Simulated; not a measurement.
Structures of NaTl: which is lowest?

Plane-wave DFT with scalar-relativistic PAW potentials, cutoff 500 eV, Γ-centred meshes chosen by cell and gap, Gaussian smearing with energies taken to zero width. Every cell was relaxed (cell and atoms) in a run of its own, within the symmetry of its start. Functional: r2SCAN.

Relaxed structures (starts from databases or built by putting these elements on another compound's sites):
A. F-43m, 2 atoms in the computed cell, a = 6.941 Å; sites (symmetry × multiplicity) Na -43m × 4, Tl -43m × 4; start: built
B. P6_3/mmc, 4 atoms in the computed cell, a = 3.525 Å, c = 10.591 Å; sites (symmetry × multiplicity) Na -3m. × 2, Tl -6m2 × 2; start: built
C. Fd-3m, 4 atoms in the computed cell, a = 7.489 Å; sites (symmetry × multiplicity) Na -43m × 8, Tl -43m × 8; start: database

Problem. Rank them by energy. Could pressure change the order?

Solution.
| structure | group | E − E(lowest) (meV/atom) | V (Å³/atom) | gap on mesh (eV) |
| --- | --- | --- | --- | --- |
| C | Fd-3m | 0.0 | 26.25 | 0.00 |
| B | P6_3/mmc | 77 | 28.49 | 0.00 |
| A | F-43m | 578 | 41.81 | 0.00 |

C is lowest, 77 meV/atom under B. The lowest is also the densest of these, so pressure wouldn't bring one of the others in at first order. Other structures may lie lower than all of these, and vibrations aren't counted.

Spin-orbit coupling is left out, which matters for the bands of heavy elements. For Tl, Pb and Bi spin-orbit coupling shifts energies too.

Run times: 3 timed runs behind this (r2SCAN cell relaxation; inputs of 2 to 4 atoms) took 44 to 92 s of wall time each, on one thread of Arm Neoverse V2 or Intel Xeon 6975P-C (Granite Rapids). Launch command: `dft run input.yaml --threads 1 --pin off --max-ram 2560MiB --backend cpu --events-out ev --progress --plain --runs-dir out`. The hosts were shared, and the program was a development build.
